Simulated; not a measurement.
# In2Pt: computed properties

Method: DFT PBE, scalar-relativistic, plane waves, PAW.

Cutoff 420 eV; k points 12×12×12 on the computed 3-atom cell (Γ-centred); Gaussian smearing, width 0.10 eV; no spin polarisation.

The structure is relaxed at this level of theory with its symmetry kept. Whether it is the stable form of this composition wasn't checked.

```cif
data_structure
_symmetry_space_group_name_H-M 'Fm-3m'
_symmetry_Int_Tables_number 225
_cell_length_a 6.4768
_cell_length_b 6.4768
_cell_length_c 6.4768
_cell_angle_alpha 90.000
_cell_angle_beta 90.000
_cell_angle_gamma 90.000
_cell_volume 271.69
loop_
_atom_site_label
_atom_site_type_symbol
_atom_site_symmetry_multiplicity
_atom_site_Wyckoff_symbol
_atom_site_fract_x
_atom_site_fract_y
_atom_site_fract_z
_atom_site_occupancy
In1 In 8 c 0.25000 0.75000 0.75000 1
Pt1 Pt 4 a 0.00000 0.00000 0.00000 1
```

```
Space group                                                       : Fm-3m (No. 225)
Volume per atom                                                   : 22.64 Å³
Formation energy from the elements' standard states (uncorrected) : -0.472 eV/atom
Kohn–Sham band gap                                                : none (metal)
Density of states at the Fermi level                              : 1.22 states/eV per cell
Löwdin character within 0.5 eV of the Fermi level                 : In 5p 59 %, Pt 5d 20 %, In 5s 14 %, unprojected 4 %
Bulk modulus                                                      : 91 GPa
Its pressure derivative                                           : 5.6
Bader charges (e)                                                 : In (2 in the cell) 0.62, Pt (1 in the cell) -1.24
```

Spin-orbit coupling is left out, which matters for the bands of heavy elements.

Timing: 11 of the runs behind this took 4.2 to 38 s of wall time each (median 6 s), on one thread of Arm Neoverse V2 (where recorded). For example: PBE single point (8 runs), 4.7 to 38 s each; PBE cell relaxation, 37 s. Launch command of the longest: `dft run input.yaml --threads 1 --pin off --max-ram 2560MiB --backend cpu --events-out ev --progress --plain --runs-dir out`. Each time covers all that its run computed. Some hosts were shared, and the program was a development build.
